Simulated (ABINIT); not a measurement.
# ErBi (Fm-3m) in ABINIT: further runs

The runs below take ErBi through single point, with r2SCAN.

All numbers are computed with ABINIT 10.8.3 (patched build); they aren't measurements. Logs are shortened: lines on timing, memory, paths and dates and some standing lists are left out, and cuts for length are marked. The log counts tension as positive stress, the text compression.

### Step 1. The structure

The structure is cubic, space group Fm-3m (No. 225). Conventional cell: a = 6.186 Å, b = 6.186 Å, c = 6.186 Å, α = 90.00°, β = 90.00°, γ = 90.00°. Bi (site symmetry m-3m) is surrounded by 6 Er at 3.09 Å. Er (site symmetry m-3m) is surrounded by 6 Bi at 3.09 Å.

### Step 2. Single point, r2SCAN, collinear spin, ferromagnetic start

Input file run.abi:

```
# Pseudopotentials
pp_dirpath "./"
pseudos "Bi.GGA_PBE-dft.xml, Er.GGA_PBE-dft.xml"

# Structure
acell 3*1.0
rprim
     0.0000000000     5.8449229035     5.8449229035
     5.8449229035     0.0000000000     5.8449229035
     5.8449229035     5.8449229035     0.0000000000
ntypat 2
znucl 83 68
natom 2
typat 1 2
xcart
     0.0000000000     0.0000000000     0.0000000000
     5.8449229035     5.8449229035     5.8449229035

# Plane-wave basis
ecut 18.0
pawecutdg 36.0

# k points
kptopt 1
ngkpt 8 8 8
nshiftk 1
shiftk 0.0 0.0 0.0

# Exchange and correlation
ixc -497498
usekden 1
pawxcdev 0

# Bands and occupations
nband 27
occopt 3
tsmear 0.00183747

# Spin
nsppol 2
spinat
     0.0000000000     0.0000000000     0.0000000000
     0.0000000000     0.0000000000     3.0000000000

# SCF cycle
nstep 100
tolvrs 1.0e-7

# Output
iomode 3
prtwf 0
prteig 0
prtebands 0
prtden 1
prtvha 1
prtvclmb 1
prtpot 1
```

Potentials or basis: unnamed-code PAW PBE default generated set, frozen core.

On the command line:

```
> mpirun --bind-to none -np 4 abinit run.abi > log 2>&1
```

run.abo:

```text
[... set-up lines left out ...]
 ETOT  1  -179.35305298809    -1.794E+02 5.818E+00 3.745E+02 2.751E+00 2.751E+00
 ETOT  2  -187.96342167042    -8.610E+00 1.546E+00 1.685E+03 1.304E+00 1.446E+00
 ETOT  3  -180.49607629657     7.467E+00 1.387E+00 6.104E+02 1.325E+00 1.213E-01
 ETOT  4  -180.80113799771    -3.051E-01 1.465E-01 6.719E+02 1.480E-02 1.361E-01
 ETOT  5  -180.65457439420     1.466E-01 6.101E-02 6.397E+02 1.408E-02 1.220E-01
 ETOT  6  -180.05494932329     5.996E-01 7.712E-02 4.995E+02 5.729E-02 6.470E-02
 ETOT  7  -179.50224950098     5.527E-01 6.033E+00 1.132E+03 5.938E+00 6.003E+00
 ETOT  8  -180.05551001105    -5.533E-01 1.907E-01 4.010E+03 3.310E+00 2.693E+00
 ETOT  9  -180.16378098592    -1.083E-01 1.718E-01 4.658E+03 6.995E-01 1.993E+00
 ETOT 10  -181.37096513875    -1.207E+00 4.250E-01 7.328E+03 1.873E+00 1.208E-01
[... 60 further cycles ...]
 ETOT 71  -179.09147292622    -1.486E-06 7.359E-04 5.427E-04 2.176E-03 1.628E-01
 ETOT 72  -179.09147287043     5.579E-08 2.441E-04 6.241E-05 1.604E-03 1.644E-01
 ETOT 73  -179.09147293651    -6.608E-08 5.875E-04 1.937E-04 1.377E-03 1.658E-01
 ETOT 74  -179.09147288332     5.319E-08 2.022E-04 2.079E-05 1.075E-03 1.669E-01
 ETOT 75  -179.09147288012     3.196E-09 4.628E-04 2.917E-06 5.748E-04 1.675E-01
 ETOT 76  -179.09147288468    -4.557E-09 1.825E-04 9.114E-06 1.348E-04 1.676E-01
 ETOT 77  -179.09147288173     2.951E-09 3.636E-04 5.774E-07 1.534E-04 1.674E-01
 ETOT 78  -179.09147288201    -2.763E-10 1.879E-04 3.120E-07 2.060E-05 1.674E-01
 ETOT 79  -179.09147288187     1.372E-10 2.916E-04 1.330E-07 1.108E-05 1.674E-01
 ETOT 80  -179.09147288184     3.385E-11 2.154E-04 7.786E-09 2.442E-05 1.674E-01

 At SCF step   80       nres2   =  7.79E-09 < tolvrs=  1.00E-07 =>converged.

Result for kinetic energy density :

--------------------------------------------------------------------------------
 Total kinetic energy density [Ha/Bohr^3]
)     Maximum=    1.5359E+00  at reduced coord.    0.5000    0.5000    0.5000
)     Minimum=    1.6940E-03  at reduced coord.    0.2500    0.2500    0.2500
   Integrated=    2.5127E+01
 Spin up density      [Ha/Bohr^3]
)     Maximum=    7.7041E-01  at reduced coord.    0.5000    0.5000    0.5000
)     Minimum=    8.5658E-04  at reduced coord.    0.2500    0.2500    0.2500
   Integrated=    1.2570E+01
 Spin down density    [Ha/Bohr^3]
)     Maximum=    7.6554E-01  at reduced coord.    0.5000    0.5000    0.5000
)     Minimum=    8.3744E-04  at reduced coord.    0.2500    0.2500    0.2500
   Integrated=    1.2557E+01
 Magnetization (spin up - spin down) [Ha/Bohr^3]
)     Maximum=    1.3923E-02  at reduced coord.    0.5000    0.5000    0.6458
)     Minimum=   -1.1085E-02  at reduced coord.    0.5625    0.5625    0.3125
   Integrated=    1.2904E-02
 Relative magnetization (=zeta, between -1 and 1)
)     Maximum=    3.5582E-02  at reduced coord.    0.5000    0.5000    0.6667
)     Minimum=   -2.8338E-02  at reduced coord.    0.5625    0.5625    0.2917
--------------------------------------------------------------------------------

 Cartesian components of stress tensor (hartree/bohr^3)
  sigma(1 1)= -1.44738344E-04  sigma(3 2)=  0.00000000E+00
  sigma(2 2)= -1.44738344E-04  sigma(3 1)=  0.00000000E+00
  sigma(3 3)= -1.44738344E-04  sigma(2 1)=  0.00000000E+00

--- !ResultsGS
iteration_state: {dtset: 1, }
comment   : Summary of ground state results
lattice_vectors:
- [  0.0000000,   5.8449229,   5.8449229, ]
- [  5.8449229,   0.0000000,   5.8449229, ]
- [  5.8449229,   5.8449229,   0.0000000, ]
lattice_lengths: [   8.26597,    8.26597,    8.26597, ]
lattice_angles: [ 60.000,  60.000,  60.000, ] # degrees, (23, 13, 12)
lattice_volume:   3.9936165E+02
convergence: {deltae:  3.385E-11, res2:  7.786E-09, residm:  2.154E-04, diffor: null, }
etotal    :  -1.79091473E+02
entropy   :   0.00000000E+00
fermie    :   2.29749916E-01
cartesian_stress_tensor: # hartree/bohr^3
- [ -1.44738344E-04,   0.00000000E+00,   0.00000000E+00, ]
- [  0.00000000E+00,  -1.44738344E-04,   0.00000000E+00, ]
- [  0.00000000E+00,   0.00000000E+00,  -1.44738344E-04, ]
pressure_GPa:   4.2583E+00
xred      :
- [  0.0000E+00,   0.0000E+00,   0.0000E+00, Bi]
- [  5.0000E-01,   5.0000E-01,   5.0000E-01, Er]
cartesian_forces: # hartree/bohr
- [ -8.99767677E-32,   6.72749603E-49,   8.99767677E-32, ]
- [  8.99767677E-32,  -6.72749603E-49,  -8.99767677E-32, ]
force_length_stats: {min:   1.27246365E-31, max:   1.27246365E-31, mean:   1.27246365E-31, }
...

 Integrated electronic and magnetization densities in atomic spheres:
 ------------------------------------------------------------------------------------------------------------
 Radius=ratsph(iatom), smearing ratsm=  0.0000. Diff(up-dn)=approximate z local magnetic moment.
    Atom    Radius    up_density   dn_density  Total(up+dn)  Diff(up-dn)
    1 Bi   2.63806     6.544310     6.564761     13.109072    -0.020451
    2 Er   2.63806    10.063536     9.896152     19.959689     0.167384
 ------------------------------------------------------------------------------------------------------------
  Sum:                16.607847    16.460914     33.068760     0.146933
 Total magnetization (from the atomic spheres):                0.146933
 Total magnetization (exact up - dn):                          0.143151

================================================================================

 ----iterations are completed or convergence reached----

 Mean square residual over all n,k,spin=   44.787E-08; max=  21.542E-05
 reduced coordinates (array xred) for    2 atoms
       0.000000000000      0.000000000000      0.000000000000
       0.500000000000      0.500000000000      0.500000000000
 rms dE/dt=  6.0727E-31; max dE/dt=  1.0518E-30; dE/dt below (all hartree)
    1       0.000000000000      0.000000000000      0.000000000000
    2       0.000000000000      0.000000000000     -0.000000000000

 cartesian coordinates (angstrom) at end:
    1      0.00000000000000     0.00000000000000     0.00000000000000
    2      3.09299999791887     3.09299999791887     3.09299999791887

 cartesian forces (hartree/bohr) at end:
    1     -0.00000000000000     0.00000000000000     0.00000000000000
    2      0.00000000000000    -0.00000000000000    -0.00000000000000
 frms,max,avg= 7.3465723E-32 8.9976768E-32   0.000E+00  0.000E+00  0.000E+00 h/b

 cartesian forces (eV/Angstrom) at end:
    1     -0.00000000000000     0.00000000000000     0.00000000000000
    2      0.00000000000000    -0.00000000000000    -0.00000000000000
 frms,max,avg= 3.7777594E-30 4.6267914E-30   0.000E+00  0.000E+00  0.000E+00 e/A
 length scales=  1.000000000000  1.000000000000  1.000000000000 bohr
              =  0.529177210544  0.529177210544  0.529177210544 angstroms
 Fermi (or HOMO) energy (hartree) =   0.22975   Average Vxc (hartree)=  -0.38902
 Magnetization (Bohr magneton)=  1.43150349E-01
 Total spin up =  1.85715752E+01   Total spin down =  1.84284248E+01
 Eigenvalues (hartree) for nkpt=  29  k points, SPIN UP:
 kpt#   1, nband= 27, wtk=  0.00195, kpt=  0.0000  0.0000  0.0000 (reduced coord)
  -1.61012   -0.64091   -0.64091   -0.64091   -0.58949   -0.58949   -0.58716   -0.58716
  -0.58716   -0.19085    0.12462    0.17884    0.17884    0.17884    0.22901    0.22901
   0.22901    0.29279    0.29279    0.29279    0.32330    0.32330    0.32330    0.36105
   0.36105    0.37589    0.50506
      occupation numbers for kpt#   1
   1.00000    1.00000    1.00000    1.00000    1.00000    1.00000    1.00000    1.00000
   1.00000    1.00000    1.00000    1.00000    1.00000    1.00000    0.59882    0.59882
   0.59882    0.00000    0.00000    0.00000    0.00000    0.00000    0.00000    0.00000
   0.00000    0.00000    0.00000
 prteigrs : prtvol=0 or 1, do not print more k-points.

 Eigenvalues (hartree) for nkpt=  29  k points, SPIN DOWN:
 kpt#   1, nband= 27, wtk=  0.00195, kpt=  0.0000  0.0000  0.0000 (reduced coord)
  -1.60637   -0.63814   -0.63814   -0.63814   -0.58970   -0.58970   -0.58724   -0.58724
  -0.58724   -0.19179    0.16191    0.16191    0.16191    0.21206    0.21206    0.21206
   0.26426    0.29584    0.29584    0.29584    0.32608    0.32608    0.32608    0.35757
   0.35757    0.37664    0.50852
      occupation numbers for kpt#   1
   1.00000    1.00000    1.00000    1.00000    1.00000    1.00000    1.00000    1.00000
   1.00000    1.00000    1.00000    1.00000    1.00000    0.99993    0.99993    0.99993
   0.00000    0.00000    0.00000    0.00000    0.00000    0.00000    0.00000    0.00000
   0.00000    0.00000    0.00000
 prteigrs : prtvol=0 or 1, do not print more k-points.

--- !EnergyTerms
iteration_state     : {dtset: 1, }
comment             : Components of total free energy in Hartree
kinetic             :  2.51267402886760E+01
hartree             :  9.09520617576077E+01
xc                  : -1.21563131346828E+01
Ewald energy        : -1.69800824582681E+02
psp_core            :  7.75641398484872E+00
local_psp           : -2.32459590006099E+02
PAW spherical_terms :  1.11494102034319E+02
internal            : -1.79087409658012E+02
'-kT*entropy'       : -4.06399089891633E-03
total_energy        : -1.79091473648911E+02
total_energy_eV     : -4.87332726282245E+03
...

--- !EnergyTermsDC
iteration_state     : {dtset: 1, }
comment             : '"Double-counting" decomposition of free energy'
band_energy         : -1.01612192707122E+01
Ewald energy        : -1.69800824582681E+02
psp_core            :  7.75641398484872E+00
xc_dc               : -8.88476948865869E+01
PAW spherical_terms :  8.19659158641951E+01
internal            : -1.79087408890937E+02
'-kT*entropy'       : -4.06399089891633E-03
total_energy_dc     : -1.79091472881835E+02
total_energy_dc_eV  : -4.87332724194926E+03
...

--- !EnergyTermsWithPAWCore
iteration_state     : {dtset: 1, }
comment             : 'Components of total free energy, including PAW core contributions'
Total energy        : -3.08891857130345E+04
Total energy DC     : -3.08891857122674E+04
Total energy (eV)   : -8.40537563261219E+05
Total energy DC (eV): -8.40537563240346E+05
...

 Cartesian components of stress tensor (hartree/bohr^3)
  sigma(1 1)= -1.44738344E-04  sigma(3 2)=  0.00000000E+00
  sigma(2 2)= -1.44738344E-04  sigma(3 1)=  0.00000000E+00
  sigma(3 3)= -1.44738344E-04  sigma(2 1)=  0.00000000E+00

-Cartesian components of stress tensor (GPa)         [Pressure=  4.2583E+00 GPa]
- sigma(1 1)= -4.25834909E+00  sigma(3 2)=  0.00000000E+00
- sigma(2 2)= -4.25834909E+00  sigma(3 1)=  0.00000000E+00
- sigma(3 3)= -4.25834909E+00  sigma(2 1)=  0.00000000E+00

== END DATASET(S) ==============================================================
================================================================================

 -outvars: echo values of variables after computation  --------
            acell      1.0000000000E+00  1.0000000000E+00  1.0000000000E+00 Bohr
           etotal     -1.7909147288E+02
            fcart     -8.9976767672E-32  6.7274960334E-49  8.9976767672E-32
                       8.9976767672E-32 -6.7274960334E-49 -8.9976767672E-32
            rprim      0.0000000000E+00  5.8449229035E+00  5.8449229035E+00
                       5.8449229035E+00  0.0000000000E+00  5.8449229035E+00
                       5.8449229035E+00  5.8449229035E+00  0.0000000000E+00
           strten     -1.4473834363E-04 -1.4473834363E-04 -1.4473834363E-04
                       0.0000000000E+00  0.0000000000E+00  0.0000000000E+00
           xangst      0.0000000000E+00  0.0000000000E+00  0.0000000000E+00
                       3.0929999979E+00  3.0929999979E+00  3.0929999979E+00
             xred      0.0000000000E+00  0.0000000000E+00  0.0000000000E+00
                       5.0000000000E-01  5.0000000000E-01  5.0000000000E-01
 Calculation completed.
```

Run time: 10 min. Hardware: 4 MPI ranks of Intel Xeon 6975P-C (Granite Rapids), shared host; peak memory 1.7 GiB.

What came out:

```
Free energy                                           : -4873.3272 eV
Pressure                                              : 4.3 GPa
Band gap on the k mesh                                : none (metal or under the smearing width)
Net moment                                            : 0.14 μB per cell
Site moments                                          : Bi -0.02; Er +0.17 μB
Valence electrons inside the program's atomic spheres : Bi 13.11; Er 19.96
```

Caveat: the magnetic or orbital state may not be the lowest; totals of a meta-GGA on PAW files have another zero than those of a GGA; the PAW data sets were made with another functional, which shifts forces and pressure a little; spin-orbit coupling is left out, which moves the levels of the heavy elements; without U or exact exchange the f levels are misplaced, which can close gaps and shift moments and volumes. The state reached can hang on the start; a lower one may exist.

### Step 3. Single point, r2SCAN, collinear spin, ferromagnetic start

run.abi: that of step 2 with these lines changed.

```diff
@@ -2,3 +2,3 @@
 pp_dirpath "./"
-pseudos "Bi.GGA_PBE-dft.xml, Er.GGA_PBE-dft.xml"
+pseudos "Bi.GGA_PBE-JTH.xml, Er.GGA_PBE-JTH.xml"
 
@@ -19,4 +19,4 @@
 # Plane-wave basis
-ecut 18.0
-pawecutdg 36.0
+ecut 26.0
+pawecutdg 48.0
```

Potentials or basis: JTH PAW PBE v2.0.

On the command line:

```
> mpirun --bind-to none -np 4 abinit run.abi > log 2>&1
```

Wall time 7.4 min (4 MPI ranks of Intel Xeon 6975P-C (Granite Rapids), shared host); peak memory 1 GiB.

Results (log left out):

| Item | Value |
| --- | --- |
| Free energy | -4882.4932 eV |
| Pressure | 4.5 GPa |
| Band gap on the k mesh | none (metal or under the smearing width) |
| Net moment | 0.16 μB per cell |
| Site moments | Bi -0.01; Er +0.17 μB |
| Valence electrons inside the program's atomic spheres | Bi 12.38; Er 19.73 |

Levels at points of the mesh, in eV from the Fermi level:
Spin up:
| k point | band 17 | band 18 | band 19 | band 20 | band 21 | band 22 |
| --- | --- | --- | --- | --- | --- | --- |
| (0.00, 0.00, 0.00) | -0.02 | 1.75 | 1.75 | 1.75 | 2.43 | 2.43 |
| (0.50, 0.00, 0.00) | -1.20 | -0.07 | -0.07 | -0.01 | 4.36 | 4.47 |
| (0.50, 0.50, 0.00) | -0.47 | -0.07 | 0.37 | 0.37 | 0.66 | 3.68 |
Spin down:
| k point | band 15 | band 16 | band 17 | band 18 | band 19 | band 20 | band 21 | band 22 | band 23 | band 24 |
| --- | --- | --- | --- | --- | --- | --- | --- | --- | --- | --- |
| (0.00, 0.00, 0.00) | -0.49 | -0.49 | 0.93 | 1.84 | 1.84 | 1.84 | 2.51 | 2.51 | 2.51 | 3.35 |
| (0.50, 0.00, 0.00) | -1.25 | -1.25 | -0.21 | -0.19 | -0.19 | 1.00 | 4.42 | 4.55 | 4.55 | 4.57 |
| (0.50, 0.50, 0.00) | -0.53 | -0.53 | -0.21 | 0.21 | 0.21 | 0.71 | 1.02 | 3.68 | 4.35 | 5.50 |

Caveat: the magnetic or orbital state may not be the lowest; totals of a meta-GGA on PAW files have another zero than those of a GGA; the PAW data sets were made with another functional, which shifts forces and pressure a little; spin-orbit coupling is left out, which moves the levels of the heavy elements; without U or exact exchange the f levels are misplaced, which can close gaps and shift moments and volumes. The state reached can hang on the start; a lower one may exist.
